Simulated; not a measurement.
The system is KNi2S2.

```
CELL_PARAMETERS angstrom
-1.89550 1.89550 6.41450
1.89550 -1.89550 6.41450
1.89550 1.89550 -6.41450
ATOMIC_POSITIONS crystal
Ni 0.25000 0.75000 0.50000
Ni 0.75000 0.25000 0.50000
K 0.00000 0.00000 0.00000
S 0.64000 0.64000 0.00000
S 0.36000 0.36000 0.00000
```

A run of the program on this cell left the log below. Logs are shortened: lines on timing, memory, paths and dates and some standing lists are left out, and cuts for length are marked.

```text
Warning: RAYON_NUM_THREADS=2 ignored (pool sized by the plan → 2); use --threads N
basis.fft_grid_basis auto: the FFT boxes are laid along the combinations [[1, 0, 1], [0, 1, 1], [0, 0, 1]] of the cell's own vectors, 3.791, 3.791 and 6.952 Å long. The dense box has 27×27×48 points. Along the cell's own vectors, as sized, it would have 48×48×48, 3.16 times as many. Of the 8 symmetry operations that the crystal satisfies within crystal.symmetry.tolerance (time reversal apart; of a slab, those that keep its plane) the dense box along the cell's own vectors carries 8, and the one as laid loses 6 of those. basis.fft_grid_basis: typed keeps the cell's own vectors: state it where this run's energies or levels are differenced outside the engine with another run's, or held beside a run that keeps those vectors.
Engine: dft, aarch64-unknown-linux-gnu
Pseudopotentials: kind: paw
Pseudopotential: Ni, paw, valence charge 18, recommended cutoff 420 eV (normal), Ni.paw
Pseudopotential: K, paw, valence charge 9, recommended cutoff 420 eV (normal), K.paw
Pseudopotential: S, paw, valence charge 6, recommended cutoff 420 eV (normal), S.paw
Functional definition: PBE
  parameter kappa = 0.804
  parameter beta = 0.06672455060314922
  exchange = pbe_x(kappa = kappa, mu = beta*pi^2/3)
  correlation = pbe_c(beta = beta)
Crystal: 5 atoms, lattice volume = 92.187 Å³
Basis set: ecut = 420 eV, 1817 PW (Γ), FFT grids on a1+a3, a2+a3, a3, exchange–correlation on 54×54×96 points (8 copies of the dense FFT grid, shifted against one another)
Bands: 36, of which v1, the nominal top of the filled ones, is band 29 counted from 1 (28 counted from 0)
Symmetry: 8 space group operations
Space group: I-4m2 (ITA 119), of the structure as read, at distance tolerance 4.5e-5 Å
Magnetic group: BNS 119.315 (UNI 975), of the structure as read, at distance tolerance 4.5e-5 Å
k-points: 102 of 1000 (time reversal used)
Non-local potential: Ni, projectors of the file, l = 0: 3, l = 1: 2, l = 2: 3, l = 3: 1
Non-local potential: K, projectors of the file, l = 0: 3, l = 1: 2, l = 2: 2
Non-local potential: S, projectors of the file, l = 0: 2, l = 1: 2, l = 2: 2
[... 38 lines left out ...]
Internal energy: -15024.169161 eV  (E = F + TS)
E sigma→0 (E₀):  -15024.186347 eV
Entropy (-TS):   -0.034372 eV (-6.874 meV/atom)
Fermi energy:    8.975840 eV
--- Per-component energies (eV) ---
  E_band       = -939.289704
  E_kinetic    = 1030.008176
  E_local      = -12254.735480  (includes V_loc(G=0)·N_el)
  E_nonlocal   = 1351.464659
  E_hartree    = 5296.630105
  E_xc         = -496.925367
  E_vxc        = -555.793467  (∫ρ·V_xc dr)
  E_paw        = -5249.933244  (= ΣΔE_a)
  E_vpaw       = -1103.491004  (= ΣTr[D̂ρ^β])
  E_aug_tail   = 0.001051  (compensation charges beyond the density's cutoff)
  E_ewald      = -4700.679060
  E_smearing   = -0.034372  (= −TS)
  E_closure    = -0.000000  (closes the sum)
  Σ components = -15024.203533   (vs F -15024.203533, Δ=0.00e0)
--- Forces (eV/Å), atoms counted from 1 ---
  atom   1  Ni    -0.00000000     0.00000000    -0.00000000
  atom   2  Ni     0.00000000     0.00000000     0.00000000
  atom   3  K     -0.00000000     0.00000000     0.00000000
  atom   4  S      0.00000000     0.00000000     1.22079725
  atom   5  S     -0.00000000     0.00000000    -1.22079725
  max |Σ_I F_I| component: 2.22e-16 eV/Å
--- Stress (GPa, compression-positive) ---
       -3.555166       0.000000      -0.000000
        0.000000      -3.555166       0.000000
       -0.000000       0.000000      -2.707811
  P = ⅓ Tr σ = -3.2727 GPa (-32.727 kbar)
--- Band table (eV; the first three rows and the last of 204) ---
  k-point 0 ↑: bands = ["-94.8901", "-94.8822", "-55.3427", "-55.3427", "-55.2974", "-55.2974", "-55.2072", "-55.1981", "-21.2496", "-5.1378", "-5.0926", "-4.6694", "-4.6694", "-3.7683", "2.9923", "4.4671", "4.5989", "4.5989", "5.3246", "5.3246", "5.4656", "6.8133", "6.9304", "7.4633", "7.6133", "7.6133", "7.6519", "8.9042", "9.1328", "9.1328", "10.7881", "12.5306", "12.9405", "13.5774", "14.6373", "15.4490"]
  k-point 1 ↑: bands = ["-94.8897", "-94.8826", "-55.3432", "-55.3380", "-55.3023", "-55.2971", "-55.2068", "-55.1985", "-21.2452", "-5.1321", "-5.0820", "-4.6948", "-4.5619", "-3.8087", "3.1240", "4.4079", "4.5195", "4.6279", "5.0450", "5.3066", "5.5512", "6.8009", "6.9120", "7.3215", "7.3747", "7.3804", "7.8476", "8.8423", "8.8676", "8.9175", "11.4143", "13.0369", "13.3494", "13.9272", "14.7514", "15.4079"]
  k-point 2 ↑: bands = ["-94.8887", "-94.8835", "-55.3444", "-55.3257", "-55.3148", "-55.2961", "-55.2056", "-55.1996", "-21.2337", "-5.1607", "-4.9405", "-4.7609", "-4.3486", "-3.9013", "3.3423", "4.1380", "4.3972", "4.6574", "4.7014", "5.2713", "5.7506", "6.7197", "6.7889", "6.9262", "7.0808", "7.1909", "7.9404", "8.3582", "8.5351", "8.7808", "12.3870", "14.1543", "14.3031", "14.3774", "14.6243", "14.7085"]
  k-point 101 ↓: bands = ["-93.6960", "-93.6878", "-54.1504", "-54.1504", "-54.1060", "-54.1028", "-54.1028", "-54.0963", "-21.2411", "-5.3462", "-4.6587", "-4.6587", "-4.1041", "-4.0829", "4.0382", "4.1920", "5.0951", "5.0951", "5.6598", "5.6598", "6.5986", "7.7906", "7.9919", "8.1203", "8.2754", "8.5010", "8.5010", "9.0730", "9.9010", "9.9010", "12.3139", "12.3412", "12.6704", "14.6552", "14.8415", "15.3625"]
```

Problem. What input gives this log?

Solution. Single point with PBE, collinear spin, ferrimagnetic start. The files as run (others can give the same):

input.yaml
```yaml
crystal:
  lattice:
    - [-1.8955, 1.8955, 6.4145]
    - [1.8955, -1.8955, 6.4145]
    - [1.8955, 1.8955, -6.4145]
  atoms:
    - { symbol: Ni, position: [0.25, 0.75, 0.5], spin: 1.0 }
    - { symbol: Ni, position: [0.75, 0.25, 0.5], spin: -0.5 }
    - { symbol: K, position: [0.0, 0.0, 0.0] }
    - { symbol: S, position: [0.64, 0.64, 0.0] }
    - { symbol: S, position: [0.36, 0.36, 0.0] }
hamiltonian:
  xc: pbe
  pseudopotentials: { kind: paw }
magnetization:
  spin_polarized: true
kpoints:
  mp_grid: { grid: [10, 10, 10] }
scf:
  occupations: { method: fermi_dirac, width: 0.05 }
output:
  forces: true
  stress: true
  eigenvalues: true
```

Potentials or basis: built-in PAW.
Launch:
```bash
$ dft run input.yaml --threads 2 --pin off --max-ram 5632MiB --backend cpu --events-out ev --progress --plain --runs-dir out
```

Caveat: forces of over 1 eV/Å show positions far from the minimum, so gaps and moduli don't describe the material at rest; the starting moments weren't kept.

The PBE single point behind this (5 atoms in its input) took 72 s of wall time on 2 threads of Arm Neoverse V1, with a peak memory of 0.72 GiB. The host was shared, so the time is rough. The program was a development build.
